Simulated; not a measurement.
# SmBi: single point with PBE

Crystal: SmBi.

```xyz
2
Lattice="0.0000 3.1810 3.1810 3.1810 0.0000 3.1810 3.1810 3.1810 0.0000" Properties=species:S:1:pos:R:3 pbc="T T T"
Bi    3.1810    3.1810    3.1810
Sm    0.0000    0.0000    0.0000
```

| Quantity | Value |
| --- | --- |
| Program | unnamed code |
| Task | single point |
| Functional | PBE |
| Potentials or basis | built-in PAW |
| Cutoff | 420 eV (not typed: the program's choice for these potentials) |
| k mesh | 7 × 7 × 7 |
| Occupations | gaussian, width 0.013 eV |
| Spin | collinear spin, ferromagnetic start |
| Starting moments | [0.0, 5.0] μB |

| Item | Value |
| --- | --- |
| Pressure | 4.4 GPa |
| Band gap on the k mesh | none (metal or under the smearing width) |
| Net moment | 5.45 μB per cell |
| Absolute moment | 5.65 μB per cell |
| Site moments | Bi -0.08; Sm +5.48 μB |

Levels at points of the mesh, in eV from the Fermi level:
Spin up:
```
           k point  band 16  band 17  band 18  band 19  band 20  band 21
(0.00, 0.00, 0.00)    -0.46     0.02     1.94     1.94     1.94     1.95
```
Spin down:
```csv
k point,band 10,band 11,band 12,band 13,band 14,band 15,band 16,band 17
"(0.00, 0.00, 0.00)",-10.52,1.06,1.06,1.06,2.40,2.40,2.40,2.64
```

It took 3.6 s on 2 threads of AMD EPYC 9R45 96-Core Processor (Zen 5) (shared host), peak memory 0.43 GiB.

Caveat: the magnetic or orbital state may not be the lowest; spin-orbit coupling is left out, which moves the levels of the heavy elements; without U or exact exchange the f levels are misplaced, which can close gaps and shift moments and volumes. The state reached can hang on the start; a lower one may exist.
